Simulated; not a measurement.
**Where the states of ScCu lie**

```
Sc Cu
1.0
     3.25600    0.00000    0.00000
     0.00000    3.25600    0.00000
     0.00000    0.00000    3.25600
Sc Cu
1 1
Cartesian
  1.6280 1.6280 1.6280
  0.0000 0.0000 0.0000
```

The cell is COD entry 1523972, as deposited and not checked against the literature; nothing was relaxed.

The calculation used an electronic-structure code, DFT, PBE, all-electron LAPW, scalar-relativistic.

The runs use a Γ-centred 11×11×11 k mesh, Fermi–Dirac smearing of 0.05 eV, basis error target 0.5 meV/atom, no spin polarisation.

States per eV and cell, averaged over 0.6 eV, from -7.0 to 0.6 eV, with energies (bin centres) from the Fermi level; empty bins are left out. The partial columns, the largest 4 alone, are projections on Löwdin-orthogonalised atomic shells (those that the program's projection atoms carry: the occupied ones and, for some elements, an empty d or f shell; other empty shells have no column), summed over atoms of an element. Weights on diffuse s and p shells depend on that basis and aren't pure angular character.

| E (eV) | total | Cu 3d | Sc 3d | Cu 4s | Sc 4s |
| --- | --- | --- | --- | --- | --- |
| -6.8 | 0.08 | 0.00 | 0.00 | 0.03 | 0.04 |
| -6.2 | 0.20 | 0.00 | 0.00 | 0.08 | 0.10 |
| -5.6 | 0.30 | 0.01 | 0.01 | 0.13 | 0.13 |
| -5.0 | 0.45 | 0.04 | 0.03 | 0.21 | 0.16 |
| -4.4 | 1.11 | 0.32 | 0.17 | 0.42 | 0.16 |
| -3.8 | 3.55 | 2.78 | 0.39 | 0.20 | 0.16 |
| -3.2 | 11.30 | 10.55 | 0.48 | 0.11 | 0.10 |
| -2.6 | 2.17 | 1.65 | 0.18 | 0.17 | 0.14 |
| -2.0 | 0.96 | 0.40 | 0.28 | 0.21 | 0.05 |
| -1.4 | 0.60 | 0.12 | 0.25 | 0.07 | 0.12 |
| -0.8 | 1.49 | 0.15 | 0.84 | 0.06 | 0.25 |
| -0.2 | 1.41 | 0.13 | 0.86 | 0.05 | 0.13 |
| 0.4 | 2.95 | 0.19 | 2.34 | 0.04 | 0.02 |

**Question.** Which of the resolved shells contributes most within 0.3 eV of the Fermi level?

**Answer.** Sc 3d, with 64 % of all states there; Cu 3d follows with 8 %.

**Question.** Where is the centre of the filled Cu 3d states between -14 eV and the top of the filled states?

**Answer.** -3.16 eV from the Fermi level.

Cost: the run behind this (2 atoms in its input) needed 19 s (wall time) on one thread (processor not recorded). The program was a development build.
